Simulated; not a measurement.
Calculated gradients around a point defect for TiO2 with Hf replacing Ti

Defect: Hf replacing Ti, neutral cell, 36 atoms; a supercell of TiO2 (rutile type, P4_2/mnm) built from a COD entry, with the ions relaxed around the defect (PBE).

Space group Pmmm (No. 47); a = 6.4969, b = 6.4969, c = 8.8770 Å.

| site | Wyckoff | site symmetry | x | y | z |
| --- | --- | --- | --- | --- | --- |
| Hf | 1a | mmm | 0.0000 | 0.0000 | 0.0000 |
| Ti2 | 2q | mm2 | 0.0000 | 0.0000 | 0.3380 |
| Ti4 | 1f | mmm | 0.5000 | 0.5000 | 0.0000 |
| Ti5 | 2t | mm2 | 0.5000 | 0.5000 | 0.3338 |
| Ti7 | 2s | mm2 | 0.5000 | 0.0000 | 0.1691 |
| Ti8 | 1d | mmm | 0.5000 | 0.0000 | 0.5000 |
| Ti10 | 2r | mm2 | 0.0000 | 0.5000 | 0.1688 |
| Ti11 | 1g | mmm | 0.0000 | 0.5000 | 0.5000 |
| O13 | 2i | 2mm | 0.3121 | 0.0000 | 0.0000 |
| O14 | 4w | .m. | 0.3045 | 0.0000 | 0.3342 |
| O16 | 2k | 2mm | 0.8050 | 0.5000 | 0.0000 |
| O17 | 4x | .m. | 0.8031 | 0.5000 | 0.3352 |
| O19 | 4v | m.. | 0.5000 | 0.3043 | 0.1666 |
| O20 | 2p | m2m | 0.5000 | 0.3040 | 0.5000 |
| O22 | 4u | m.. | 0.0000 | 0.7984 | 0.1781 |
| O23 | 2n | m2m | 0.0000 | 0.8034 | 0.5000 |

One atom of each set is listed.

Level of theory: DFT, PBE, plane waves and PAW (field gradients read without the response of the frozen cores, which leaves them typically 4 to 6 % off), scalar-relativistic, 420 eV cutoff, Γ-centred 4×4×3 k-points, Fermi–Dirac smearing 0.01 eV.

V_zz is the principal component of the electric field gradient with the largest magnitude, η = (V_xx − V_yy)/V_zz and C_Q = eQV_zz/h.

Moments used: Q(177Hf) = 3365 mb; Q(17O) = -25.58 mb; Q(47Ti) = 302.0 mb.

Problem. What gradients do the nuclei at and around the defect feel?

Solution. The run is not spin-polarised.

```
site  atoms alike  distance (Å)  V_zz (10²¹ V/m²)     η  C_Q (MHz)
  Hf            1          0.00             17.18  0.16       1398
 O13            2          2.03             -1.82  0.32       1.12
 O22            4          2.05              2.55  0.64      -1.58
 Ti2            2          3.00              2.84  0.47       20.7
 O16            2          3.49              2.39  0.88      -1.48
 O14            4          3.57             -2.53  0.94       1.56
Ti10            2          3.58              2.11  0.11       15.4
 Ti7            2          3.58             -3.01  0.14      -22.0
 O19            4          4.08              2.49  0.95      -1.54
 O17            4          4.59             -2.85  0.85       1.76
 Ti4            1          4.59             -2.25  0.25      -16.4
 O23            2          4.62              2.64  0.51      -1.63
 Ti8            1          5.50             -2.18  0.25      -16.0
 O20            2          5.84             -2.66  0.94       1.65
```

The nearest sites are listed, then the nearest (where missing) and the farthest of each element: 14 of 16 sites, with |V_zz| up to 2.11 on the others.

In the pure host the sites of O and Ti aren't cubic and carry a gradient already, which isn't given here, so their values aren't the defect's effect alone.

The impurity has 6 O at 2.03–2.05 Å.

The defect repeats with the cell of 36 atoms, so it feels its images. O16, Ti10, Ti7, O19, O17, Ti4 and O23 and others lie about as near to a second image as to the first, so V_zz and η there (zeros too) aren't those beside a lone defect. The relaxation keeps the site symmetry mmm of the start, so the impurity can't leave its site; a start off the site could end lower. Without spin–orbit coupling the gradients at and beside Hf can be off by some per cent, at some sites by more. The cell keeps the host's lattice, and with the defect in it the PBE pressure is 9 GPa. Where η is near 1 the sign of V_zz means little.

Run time: the run behind this (36 atoms in its input) took 84 s of wall time on 4 threads of Intel Xeon Platinum 8375C (Ice Lake), with a peak memory of 2.4 GiB. Launch command: `dft run input.yaml --threads 4 --pin off --max-ram 8192MiB --backend cpu --events-out ev --progress --plain --runs-dir out`. The machine was shared, and the program was a development build.
